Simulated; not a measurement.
SrGaSiH, DFT, PBEsol, all-electron LAPW, scalar-relativistic, run on 1 thread of AMD EPYC 7R43 64-Core Processor (Zen 3) on a shared host.

The cell is COD entry 4124020, as deposited and not checked against the literature; nothing was relaxed. The listed cell was then made from it by scaling, straining or moving an atom.

Command: `dft run input.yaml --threads 1 --pin off --max-ram 4096MiB --backend cpu --events-out ev --progress --plain --runs-dir out`

```yaml
crystal:
  lattice:
    - [4.2020136241, 0.0, 0.0]
    - [-2.101006812, 3.6390505455, 0.0]
    - [0.0, 0.0, 5.0191197234]
  atoms:
    - { symbol: Sr, position: [0.0, 0.0, 0.0] }
    - { symbol: Ga, position: [0.6666666667, 0.3333333333, 0.5494] }
    - { symbol: Si, position: [0.3333333333, 0.6666666667, 0.4444] }
    - { symbol: H, position: [0.6666666667, 0.3333333333, 0.9031] }
kpoints:
  mp_grid: { grid: [7, 7, 5] }
  band_path:
    path:
      - [0.0, 0.0, 0.0]
      - [0.5, 0.0, 0.0]
      - [0.3333333333, 0.3333333333, 0.0]
      - [0.0, 0.0, 0.0]
      - [0.0, 0.0, 0.5]
      - [0.5, 0.0, 0.5]
      - [0.3333333333, 0.3333333333, 0.5]
      - [0.0, 0.0, 0.5]
      - [0.5, 0.0, 0.5]
    npoints: 5
scf:
  occupations: { method: fermi_dirac, width: 0.02 }
hamiltonian:
  xc: pbesol
  pseudopotentials: { kind: all_electron, lapw: { basis_error: 0.0005 } }
output:
  forces: true
  stress: true
  eigenvalues: true
```

(1) How large is the problem that the program sets up?

(2) Estimate the wall time and the peak memory.

Results:

(1) 32 irreducible k-points, 1323 plane waves at Γ, 38 bands.

(2) 94 s of wall time for 9 SCF iterations, with a peak of 0.52 GiB. Times on shared machines scatter by tens of per cent.
